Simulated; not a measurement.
**RbTe: the band gap up the ladder of functionals**

The task here is to estimate one member of a computed series from the others.

The runs shown are made with an electronic-structure code. PAW datasets, plane waves. (Simulation; spin polarisation is off.)

### Starting point

The cell was relaxed beforehand with r2SCAN.

The symmetry is Pbam (No. 55, orthorhombic); a = 5.890 Å, b = 11.190 Å, c = 4.889 Å in the conventional setting, 40.28 Å³ an atom. Around Rb lie 3 Rb at 3.62–3.92 Å and 8 Te at 3.71–3.98 Å; around Te lie 1 Te at 2.83 Å and 8 Rb at 3.71–3.98 Å.

Coordinates:

```xyz
8
Lattice="5.8903 0.0000 0.0000 0.0000 11.1896 0.0000 0.0000 0.0000 4.8887" Properties=species:S:1:pos:R:3 pbc="T T T"
Rb    3.9553    9.6859    2.4444
Rb    1.9350    1.5037    2.4444
Rb    1.0102    7.0985    2.4444
Rb    4.8801    4.0911    2.4444
Te    0.8328   10.0449    0.0000
Te    5.0575    1.1447    0.0000
Te    3.7779    6.7395    0.0000
Te    2.1124    4.4501    0.0000
```

Set-up of the first run:

Contents of input.yaml:

```yaml
crystal:
  lattice:
    - [5.8902684426, 0.0, 0.0]
    - [0.0, 11.1896169987, 0.0]
    - [0.0, 0.0, 4.8887421486]
  atoms:
    - { symbol: Rb, position: [0.6714998608, 0.8656139132, 0.5] }
    - { symbol: Rb, position: [0.3285001392, 0.1343860868, 0.5] }
    - { symbol: Rb, position: [0.1714998608, 0.6343860868, 0.5] }
    - { symbol: Rb, position: [0.8285001392, 0.3656139132, 0.5] }
    - { symbol: Te, position: [0.1413788525, 0.8976977603, 0.0] }
    - { symbol: Te, position: [0.8586211475, 0.1023022397, 0.0] }
    - { symbol: Te, position: [0.6413788525, 0.6023022397, 0.0] }
    - { symbol: Te, position: [0.3586211475, 0.3976977603, 0.0] }
kpoints:
  mp_grid: { grid: [4, 2, 6] }
  band_path:
    path:
      - [[0.0, 0.0, 0.0], [0.5, 0.0, 0.0], [0.5, 0.5, 0.0], [0.0, 0.5, 0.0], [0.0, 0.0, 0.0], [0.0, 0.0, 0.5], [0.5, 0.0, 0.5], [0.5, 0.5, 0.5], [0.0, 0.5, 0.5], [0.0, 0.0, 0.5]]
      - [[0.5, 0.0, 0.0], [0.5, 0.0, 0.5]]
      - [[0.0, 0.5, 0.0], [0.0, 0.5, 0.5]]
      - [[0.5, 0.5, 0.0], [0.5, 0.5, 0.5]]
    npoints: 10
hamiltonian:
  xc: pbe
scf:
  occupations: { method: fermi_dirac, width: 0.02 }
  n_extra_bands: 6
output:
  forces: true
  stress: true
  eigenvalues: true
```

Command:

```bash
dft run input.yaml --threads 4 --pin off --max-ram 5529MiB --backend cpu --events-out ev --progress --plain --runs-dir out
```

Among the steps run: PBE band path; r2SCAN; HSE06; PBE+SOC; Single point with PBE0.

One of the session's tables, all rows but one given; the rest of the session is left out.

```
  level  gap (eV)
    PBE      0.86
 r2SCAN         ?
  HSE06      1.62
PBE+SOC      0.82
   PBE0      2.29
```

Q: Estimate the row for r2SCAN from the others.

**Answer.** gap (eV): 1.16. In the column «gap (eV)» it lies between PBE (0.86) and HSE06 (1.62).

Meshes: PBE 4×2×6, r2SCAN 4×2×6, HSE06 4×2×4, PBE+SOC 4×2×6, PBE0 4×2×4

PBE+SOC gives the least gap, 0.82 eV, and PBE0 the largest, 2.29 eV. Against HSE06, PBE is short by 0.76 eV, at 53 % of it, and r2SCAN 71 %. PBE0 lies 0.67 eV above HSE06, which differs from it by screening the long-range exchange.

Caveats from the session: Warnings in the runs' records: stress exchange threshold loose, stress scf threshold loose.

Cost: 5 timed runs behind this (inputs of 8 atoms) took 19 s to 11 min of wall time each (median 93 s), on 4 threads of Arm Neoverse V2. For example: r2SCAN single point, 19 s; PBE band structure, 19 s; PBE0 single point, 10 min; HSE06 single point, 11 min. The times give a sense of scale, and aren't a controlled comparison. The hosts were shared with other jobs. The program was a development build.
